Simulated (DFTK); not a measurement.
Write the native input for DFTK 0.8.2 that does the following.

```yaml
Task: single point
Functional: PBE
Potentials_or_basis: in-house norm-conserving set (PBE, scalar relativistic)
Cutoff: 952 eV
k_mesh: 9 × 9 × 9
Occupations: fermi-dirac, width 0.05 eV
Spin: no spin polarisation
Valence_electrons: Th 22
SCF_tolerance_on_the_density: 1e-06
```

The system is Th.

```xyz
1
Lattice="-2.0550 2.0550 2.0550 2.0550 -2.0550 2.0550 2.0550 2.0550 -2.0550" Properties=species:S:1:pos:R:3 pbc="T T T"
Th    0.0000    0.0000    0.0000
```

This isn't the form of Th at room conditions, which is fcc.

One way to write it, as run:

run.jl

```julia
using DFTK
using PseudoPotentialData
using Unitful, UnitfulAtomic
using LinearAlgebra, Printf
include("save.jl")
disable_threading()

# lattice vectors are the columns
lattice = austrip(1u"Å") * [        -2.055          2.055          2.055;
                    2.055         -2.055          2.055;
                    2.055          2.055         -2.055]
symbols   = [:Th]
positions = [[0.0, 0.0, 0.0]]
pseudopotentials = Dict(:Th => "Th.upf")
elements = Dict(s => ElementPsp(s, pseudopotentials; rcut=10.0) for s in unique(symbols))
atoms    = [elements[s] for s in symbols]

build_model(lattice, positions; symmetries=true) =
    model_DFT(lattice, atoms, positions;
              functionals=PBE(),
              temperature=austrip(0.05u"eV"),
              smearing=Smearing.FermiDirac(),
              symmetries)
Ecut  = 35.0  # hartree
kgrid = [9, 9, 9]
tol   = 1e-6
to_GPa = ustrip(uconvert(u"GPa", 1u"hartree/bohr^3"))

model = build_model(lattice, positions)
basis = PlaneWaveBasis(model; Ecut, kgrid)
display(basis)
scfres = self_consistent_field(basis;
                               tol,
                               nbandsalg=AdaptiveBands(model; n_bands_converge=16))
display(scfres.energies)
@printf "Fermi level: %.6f eV\n" ustrip(auconvert(u"eV", something(scfres.εF, NaN)))
forces = compute_forces_cart(scfres)
println("Forces (eV/Å)")
for (s, f) in zip(symbols, forces)
    @printf "%-3s %12.6f %12.6f %12.6f\n" s ustrip.(auconvert.(u"eV/Å", f))...
end
stress = compute_stresses_cart(scfres)
println("Stress (GPa)")
display(round.(stress * to_GPa; digits=4))
println("Levels at the first k-point (eV): ", round.(ustrip.(auconvert.(u"eV", scfres.eigenvalues[1])); digits=4))
save_scf!(scfres; forces, stress)
```

Potentials or basis: in-house norm-conserving set (PBE, scalar relativistic).

Command:

```console
$ julia --threads=1 run.jl  # save.jl only writes the numbers to a file and isn't shown; printed stress counts tension as positive; times include loading and compiling
```

It gave:

| Property | Result |
| --- | --- |
| Pressure | -3.4 GPa |
| Band gap on the k mesh | none (metal or under the smearing width) |

Caveat: spin-orbit coupling is left out, which moves the levels of the heavy elements.

Run time: 92 s on 1 thread of AMD EPYC 9B14 (Zen 4) (shared host), peak memory 1.6 GiB.
